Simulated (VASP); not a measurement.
# HfH2 (I4/mmm) in VASP: a series of runs

Runs on HfH2. Level: PBEsol. Tasks: single point.

Everything below comes from runs of VASP 6.6.1. Logs are shortened: lines on timing, memory, paths and dates and some standing lists are left out, and cuts for length are marked.

## (1) The crystal as given

Symmetry: I4/mmm, No. 139, tetragonal system. Conventional cell: a = 3.478 Å, b = 3.478 Å, c = 4.361 Å, α = 90.00°, β = 90.00°, γ = 90.00°. Hf (site symmetry 4/mmm) is surrounded by 8 H at 2.05 Å. H (site symmetry -4m2) has 4 Hf at 2.05 Å and 2 H at 2.18 Å as nearest neighbours.

## (2) Single point, PBEsol

INCAR

```
PREC = Accurate
ENCUT = 520
EDIFF = 1E-6
ISMEAR = 1
SIGMA = 0.15
LREAL = False
LASPH = True
NELM = 100
ALGO = Normal
ISIF = 2
LWAVE = False
LCHARG = False
GGA = PS
NBANDS = 13
ADDGRID = False
```

KPOINTS

```
Automatic mesh
0
Gamma
  6 6 6
```

POSCAR

```
HfH2
1.0
   -1.7390000000      1.7390000000      2.1805000000
    1.7390000000     -1.7390000000      2.1805000000
    1.7390000000      1.7390000000     -2.1805000000
Hf H
1 2
Direct
    0.0000000000      0.0000000000      0.0000000000
    0.2500000000      0.7500000000      0.5000000000
    0.7500000000      0.2500000000      0.5000000000
```

Potentials or basis: VASP PAW PBE potentials, release 64 (Hf_pv, H_s).

Command:

```bash
cat potpaw_PBE.64/Hf_pv/POTCAR potpaw_PBE.64/H_s/POTCAR > POTCAR
mpirun -np 1 vasp_std > vasp.out
```

OUTCAR:

```text
PREC = Accurate
   ENCUT = 520
   EDIFF = 1E-6
   ISMEAR = 1
   LREAL = False
   LASPH = True
   NELM = 100
   ISIF = 2
   GGA = PS

 Found     30 irreducible k-points:

 Following reciprocal coordinates:
            Coordinates               Weight
  0.000000  0.000000  0.000000      1.000000
  0.166667  0.000000  0.000000      8.000000
  0.333333 -0.000000  0.000000      8.000000
  0.500000  0.000000  0.000000      4.000000
  0.166667  0.166667  0.000000      8.000000
  0.333333  0.166667  0.000000     16.000000
   k-points           NKPTS =     30   k-points in BZ     NKDIM =     30   number of bands    NBANDS=     13
   number of dos      NEDOS =    301   number of ions     NIONS =      3
   total plane-waves  NPLWV =  13824
   dimension x,y,z NGX =    24 NGY =   24 NGZ =   24
   dimension x,y,z NGXF=    48 NGYF=   48 NGZF=   48
   ions per type =               1   2
   NGX,Y,Z   is equivalent  to a cutoff of  12.14, 12.14, 12.14 a.u.
   NGXF,Y,Z  is equivalent  to a cutoff of  24.28, 24.28, 24.28 a.u.
 SYSTEM =  unknown system
   PREC   = accura    normal or accurate (medium, high low for compatibility)
   ISTART =      0    job   : 0-new  1-cont  2-samecut
   ICHARG =      2    charge: 1-file 2-atom 10-const
   ISPIN  =      1    spin polarized calculation?
   LNONCOLLINEAR =      F non collinear calculations
   LSORBIT =      F    spin-orbit coupling
   LASPH  =      T    aspherical Exc in radial PAW
   ENCUT  =  520.0 eV  38.22 Ry    6.18 a.u.   6.11  6.11  6.11*2*pi/ulx,y,z
   NELM   =    100;   NELMIN=  2; NELMDL= -5     # of ELM steps
   EDIFF  = 0.1E-05   stopping-criterion for ELM
   LREAL  =      F    real-space projection
   EDIFFG = 0.1E-04   stopping-criterion for IOM
   NSW    =      0    number of steps for IOM
   IBRION =     -1    ionic relax: 0-MD 1-quasi-New 2-CG
   NFREE  =      0    steps in history (QN), initial steepest desc. (CG)
   ISIF   =      2    stress and relaxation
   ISYM   =      2    0-nonsym 1-usesym 2-fastsym
   POTIM  = 0.5000    time-step for ionic-motion
   TEBEG  =    0.0;   TEEND  =   0.0 temperature during run
   PSTRESS=    0.0 pullay stress
   NELECT =      12.0000    total number of electrons
   NUPDOWN=      -1.0000    fix difference up-down
   EMIN   =  10.00;   EMAX   =-10.00  energy-range for DOS
   EFERMI =   0.00;   METHOD = LEGACY
   ISMEAR =     1;   SIGMA  =   0.15  broadening in eV -4-tet -1-fermi 0-gaus
   EFERMI_NEDOS =   21; number of points for ismear=-14 and -15
   IALGO  =     38    algorithm
   IMIX   =      4    mixing-type and parameters
     AMIX     =   0.40;   BMIX     =  1.00
     AMIX_MAG =   1.60;   BMIX_MAG =  1.00
  volume/ion in A,a.u.               =       8.79        59.33
  Fermi-wavevector in a.u.,A,eV,Ry     =   1.259109  2.379372 21.570088  1.585357
  Thomas-Fermi vector in A             =   2.392686
   LORBIT       =      0    0 simple, 1 ext, 2 COOP (PROOUT), +10 PAW based schemes
   GGA     = PS    functional components
   LHFCALC =     F    Hartree Fock is set to
   AEXX    =    0.0000 exact exchange contribution
   IVDW    =     0    specifies the selected vdW correction
   LEPSILON=     F    determine dielectric tensor
   LRPA    =     F    only Hartree local field effects (RPA)
 non-spin polarized calculation
 Methfessel and Paxton  Order N= 1 SIGMA  =   0.15
  energy-cutoff  :      520.00
  volume of cell :       26.38
 maximum number of plane-waves:       740
   NGX = 13   NGY = 13   NGZ = 13

 number of electron      11.9999999 magnetization

 Free energy of the ion-electron system (eV)
  ---------------------------------------------------
  ext. energy  EPLUGINS =         0.00000000
  ---------------------------------------------------
  free energy    TOTEN  =       -18.83209592 eV

  energy without entropy =      -18.83120975  energy(sigma->0) =      -18.83180053

 E-fermi :   5.2656     XC(G=0): -11.5322

 val. band max:        5.2516746423   @ k =  -0.1667  -0.1667   0.1667
 cond. band min:       5.3078051700   @ k =  -0.1667   0.3333   0.1667
 fundamental gap:      0.0561305278
 Fermi energy:         5.2655535513

 k-point     1 :       0.0000    0.0000    0.0000
  band No.  band energies     occupation
      1     -25.7073      2.00000
      2     -25.7073      2.00000
      3     -25.6599      2.00000
      4      -6.0347      2.00000
      5       3.9819      2.00000
      6       4.7408      2.00001
      7       4.7408      2.00001
      8       5.5333     -0.03004
      9       7.0736     -0.00000
     10       8.4044      0.00000
     11      16.6122      0.00000
     12      17.0561      0.00000
     13      17.0561      0.00000

 k-point     2 :       0.1667    0.0000    0.0000
  band No.  band energies     occupation
      1     -25.8406      2.00000
      2     -25.7362      2.00000
      3     -25.6836      2.00000
      4      -5.3060      2.00000
      5       1.5243      2.00000
      6       4.9603      2.01424
      7       5.5774     -0.01228
      8       7.0461     -0.00000
      9       7.8452     -0.00000
     10       8.4865      0.00000
     11      14.1890      0.00000
     12      17.6412      0.00000
     13      18.5937      0.00000

 k-point     3 :       0.3333   -0.0000    0.0000
  band No.  band energies     occupation
      1     -26.1230      2.00000
      2     -25.7937      2.00000
      3     -25.7017      2.00000
      4      -3.7733      2.00000
      5       0.0469      2.00000
      6       4.6759      2.00000
      7       5.9113     -0.00000
      8       8.1922     -0.00000
      9       8.4534      0.00000
     10      10.2574      0.00000
     11      13.4795      0.00000
     12      14.9566      0.00000
     13      17.6786      0.00000

 k-point     4 :       0.5000    0.0000    0.0000
  band No.  band energies     occupation
      1     -26.2589      2.00000
      2     -25.8221      2.00000
      3     -25.7098      2.00000
      4      -3.1402      2.00000
      5       0.0452      2.00000
      6       4.4046      2.00000
      7       5.7731     -0.00002
      8       9.0018      0.00000
      9       9.7845      0.00000
     10      10.0333      0.00000
     11      11.4859      0.00000
     12      16.2994      0.00000
     13      17.0284      0.00000

 k-point     5 :       0.1667    0.1667    0.0000
  band No.  band energies     occupation
      1     -25.9960      2.00000
      2     -25.8119      2.00000
      3     -25.7036      2.00000
      4      -4.1732      2.00000
      5       0.1043      2.00000
      6       4.7746      2.00004
      7       6.0614     -0.00000
      8       7.0721     -0.00000
      9       8.6032      0.00000
     10      10.9197      0.00000
     11      13.2060      0.00000
     12      15.9863      0.00000
     13      17.6883      0.00000

 k-point     6 :       0.3333    0.1667    0.0000
  band No.  band energies     occupation
      1     -26.1676      2.00000
      2     -25.8949      2.00000
      3     -25.7337      2.00000
      4      -2.7320      2.00000
      5      -0.5688      2.00000
      6       4.0461      2.00000
      7       6.1958     -0.00000
      8       7.9568     -0.00000
      9      10.3503      0.00000
     10      11.3183      0.00000
     11      12.0860      0.00000
     12      14.2520      0.00000
     13      17.6342      0.00000

 [... further k-points ...]

------------------------ aborting loop because EDIFF is reached ----------------------------------------

  FORCE on cell =-STRESS in cart. coord.  units (eV):
  Direction    XX          YY          ZZ          XY          YZ          ZX
  --------------------------------------------------------------------------------------
  -------------------------------------------------------------------------------------
  Total       -0.8160477     -0.8160477     -1.1283534      0.0000000      0.0000000      0.0000000
  in kB      -49.5690850    -49.5690850    -68.5394288      0.0000000      0.0000000      0.0000000
  external PRESSURE =     -55.8925330 kB  Pullay stress =       0.0000000 kB

 VOLUME and BASIS-vectors are now :
 -----------------------------------------------------------------------------
  energy-cutoff  :      520.00
  volume of cell :       26.38
      direct lattice vectors                 reciprocal lattice vectors
    -1.739000000  1.739000000  2.180500000     0.000000000  0.287521564  0.229305205
     1.739000000 -1.739000000  2.180500000     0.287521564  0.000000000  0.229305205
     1.739000000  1.739000000 -2.180500000     0.287521564  0.287521564  0.000000000

 POSITION                                       TOTAL-FORCE (eV/Angst)
 -----------------------------------------------------------------------------------
      0.00000      0.00000      0.00000         0.000000     -0.000000      0.000000
      1.73900     -0.00000      1.09025         0.000000      0.000000     -0.000000
     -0.00000      1.73900      1.09025        -0.000000     -0.000000      0.000000
 -----------------------------------------------------------------------------------
    total drift:                                0.000000      0.000000      0.000000

  FREE ENERGIE OF THE ION-ELECTRON SYSTEM (eV)
  ---------------------------------------------------
  free  energy   TOTEN  =       -18.8320959223 eV

  energy  without entropy=      -18.8312097496  energy(sigma->0) =      -18.83180053
```

Wall time 4.3 s (1 thread of Intel Xeon 6975P-C (Granite Rapids), shared host); peak memory 0.14 GiB.

The run converged, but some of its settings lie outside the range that counts as converged, so its numbers aren't taken as properties of the crystal.

Results:

```yaml
Free_energy: -18.8321 eV
Pressure: -5.6 GPa
Band_gap_on_the_k_mesh: none (metal or under the smearing width)
```

Caveat: the k mesh is coarse (spacing up to 0.43 Å⁻¹), so the values aren't converged; the PAW data sets were made with another functional, which shifts forces and pressure a little.

## (3) Single point, PBEsol

INCAR: that of step 2 with these lines changed.

```diff
@@ -1,3 +1,3 @@
 PREC = Accurate
-ENCUT = 520
+ENCUT = 340
 EDIFF = 1E-6
```

KPOINTS

```
Automatic mesh
0
Gamma
  8 8 8
```

POSCAR is that of step 2.

Potentials or basis: VASP PAW PBE potentials, release 64 (Hf_pv, H_s).

Command:

```bash
cat potpaw_PBE.64/Hf_pv/POTCAR potpaw_PBE.64/H_s/POTCAR > POTCAR
mpirun -np 1 vasp_std > vasp.out
```

Run time: 5.2 s. Hardware: 1 thread of Intel Xeon 6975P-C (Granite Rapids), shared host; peak memory 0.13 GiB.

The run converged, but some of its settings lie outside the range that counts as converged, so its numbers aren't taken as properties of the crystal.

What came out:

* Free energy: -18.8342 eV
* Pressure: -6.2 GPa
* Band gap on the k mesh: none (metal or under the smearing width)

Caveat: the PAW data sets were made with another functional, which shifts forces and pressure a little.

## (4) Single point, PBEsol

INCAR: that of step 3 with these lines changed.

```diff
@@ -1,3 +1,3 @@
 PREC = Accurate
-ENCUT = 340
+ENCUT = 650
 EDIFF = 1E-6
```

KPOINTS

```
Automatic mesh
0
Gamma
  6 6 6
```

POSCAR is that of step 3.

Command:

```bash
cat potpaw_PBE.64/Hf_pv/POTCAR potpaw_PBE.64/H_s/POTCAR > POTCAR
mpirun -np 1 vasp_std > vasp.out
```

Wall time 6.8 s (1 thread of Intel Xeon 6975P-C (Granite Rapids), shared host); peak memory 0.16 GiB.

The run converged, but some of its settings lie outside the range that counts as converged, so its numbers aren't taken as properties of the crystal.

What came out:

```
Free energy            : -18.8327 eV
Pressure               : -5.5 GPa
Band gap on the k mesh : none (metal or under the smearing width)
```

Caveat: the k mesh is coarse (spacing up to 0.43 Å⁻¹), so the values aren't converged; the PAW data sets were made with another functional, which shifts forces and pressure a little.

## (5) The reference run

An earlier run on the cell as given: functional PBE; potentials or basis VASP PAW PBE potentials, release 64 (Hf_pv, H); cutoff 520 eV; k mesh 11 × 11 × 11; occupations fermi-dirac, width 0.05 eV; no spin polarisation.

- Pressure: -1.3 GPa
- Band gap on the k mesh: none (metal or under the smearing width)
